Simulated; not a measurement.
# Cs2AgBiBr6: computed properties

These are results of DFT PBE, scalar-relativistic, plane waves, PAW, not measurements.

Cutoff 420 eV; k points 4×4×4 on the computed 10-atom cell (Γ-centred); Gaussian smearing, width 0.02 eV; no spin polarisation.

The structure is relaxed at this level of theory with its symmetry kept.

```
Cs Ag Bi Br
1.0
     0.00000    5.74201    5.74201
     5.74201    0.00000    5.74201
     5.74201    5.74201    0.00000
Cs Ag Bi Br
2 1 1 6
Direct
  0.25000 0.25000 0.25000
  0.75000 0.75000 0.75000
  0.50000 0.50000 0.50000
  0.00000 0.00000 0.00000
  0.25131 0.74869 0.25131
  0.25131 0.74869 0.74869
  0.74869 0.25131 0.74869
  0.74869 0.25131 0.25131
  0.25131 0.25131 0.74869
  0.74869 0.74869 0.25131
```

- Space group: Fm-3m (No. 225)
- Volume per atom: 255.5 bohr³
- Formation energy from the elements' standard states (Br, Hg as crystals; uncorrected): -1.146 eV/atom
- Kohn–Sham band gap: 1.33 eV, indirect from X to L
- Löwdin character of the top 1 eV of the valence band: Br 4p 72 %, Ag 4d 21 %
- Löwdin character of the lowest 1 eV of the conduction band: Bi 6p 48 %, Ag 5s 20 %, Br 4p 19 %, Br 4s 7 %, unprojected 5 %
- Electron masses at the edge by Cartesian direction of the standard setting (m_e; degenerate bands sorted by energy; no spin-orbit coupling): x: 0.28; y: 0.28; z: 0.28
- Hole masses at the edge by Cartesian direction of the standard setting (m_e; degenerate bands sorted by energy; no spin-orbit coupling): x: 0.21; y: 0.82; z: 0.82
- Bulk modulus: 20.5 GPa
- Its pressure derivative: 6.0
- Bader charges (e): Cs (2 in the cell) 0.87, Ag (1 in the cell) 0.51, Bi (1 in the cell) 1.39, Br (6 in the cell) -0.61

Spin-orbit coupling is left out, which matters for the bands of heavy elements.

Timing: 12 of the runs behind this took 4.6 to 71 s of wall time each (median 13 s), on 1 to 2 threads of Arm Neoverse V2 or virtual AMD Turin (Zen 5), where recorded. Among them: PBE relaxation (4 runs), 13 to 14 s each on 2 threads; PBE cell relaxation, 30 s on 2 threads; PBE single point, 71 s on 2 threads. The times give a sense of scale, and aren't a controlled comparison. Some hosts were shared, so the times are rough. The program was a development build.
